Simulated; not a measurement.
A run of the program is set up as follows.

File input.yaml:

```yaml
crystal:
  lattice:
    - [-1.7425, 1.956, 6.344]
    - [1.7425, -1.956, 6.344]
    - [1.7425, 1.956, -6.344]
  atoms:
    - { symbol: Sr, position: [0.8524, 0.3524, 0.5] }
    - { symbol: Sr, position: [0.1476, 0.6476, 0.5] }
    - { symbol: Cu, position: [0.5, 0.0, 0.5] }
    - { symbol: O, position: [0.0, 0.0, 0.0] }
    - { symbol: O, position: [0.654, 0.154, 0.5] }
    - { symbol: O, position: [0.346, 0.846, 0.5] }
kpoints:
  mp_grid: { grid: [10, 10, 10] }
scf:
  occupations: { method: fermi_dirac, width: 0.05 }
hamiltonian:
  xc: pbesol
  pseudopotentials: { kind: all_electron, lapw: { basis_error: 0.001 } }
output:
  forces: true
  stress: true
  eigenvalues: true
  populations: true
```

Potentials or basis: all-electron LAPW, scalar-relativistic.

Command:

```sh
$ dft run input.yaml --threads 4 --pin off --max-ram 12288MiB --backend cpu --events-out ev --progress --plain --runs-dir out
```

Problem. Predict the largest force.

Solution. 0.163 eV/Å.

Problem. What does it give for the pressure?

Solution. -2.1 GPa.

Forces on the atoms (eV/Å):
```
Sr   0.000  0.000  0.163
Sr   0.000  0.000 -0.163
Cu   0.000  0.000  0.000
O    0.000  0.000  0.000
O    0.000  0.000 -0.031
O    0.000  0.000  0.031
```

Caveat: an odd number of electrons without spin polarisation forces a metal; a magnetic or distorted state may lie lower; the run has no spin polarisation; semilocal functionals often make such compounds metallic where correlation or magnetic order opens a gap, which also shifts bond lengths.

The PBEsol single point behind this (6 atoms in its input) took 2.4 min of wall time on 4 threads of Arm Neoverse V2, with a peak memory of 2.9 GiB. The host was shared, and the program was a development build.
